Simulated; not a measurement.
# Bi: the effect of functional

Crystal: Bi.

```
Bi
1.0
     2.26750    1.30914    3.93800
    -2.26750    1.30914    3.93800
     0.00000   -2.61828    3.93800
Bi
2
Direct
  0.76600 0.76600 0.76600
  0.23400 0.23400 0.23400
```

Alike in all runs:

| Item | Value |
| --- | --- |
| Program | unnamed code |
| Task | band structure |
| Potentials or basis | all-electron LAPW, scalar-relativistic |
| Cutoff | 214 eV (chosen from the basis error) |
| Basis error allowed | 0.001 eV/atom |
| k mesh | 7 × 7 × 7 |
| Occupations | fermi-dirac, width 0.05 eV |
| Spin | no spin polarisation |

Task: One run gave: pressure 1.2 GPa; largest force 0.02 eV/Å. Which functional did it use?
A. r2SCAN
B. PBEsol
C. LDA

Result: A.

| functional | pressure (GPa) | largest force (eV/Å) |
| --- | --- | --- |
| PBEsol | -0.3 | 0.13 |
| LDA | -1.6 | 0.05 |
| r2SCAN | 1.2 | 0.02 |

Runs at the PBE level aren't shown here.

Cost: 3 timed runs behind this (inputs of 2 atoms) needed 51 to 57 s of wall time each, on one thread of Intel Xeon at 2.5 GHz (Skylake/Cascade Lake). The hosts were shared with other jobs. The program was a development build.
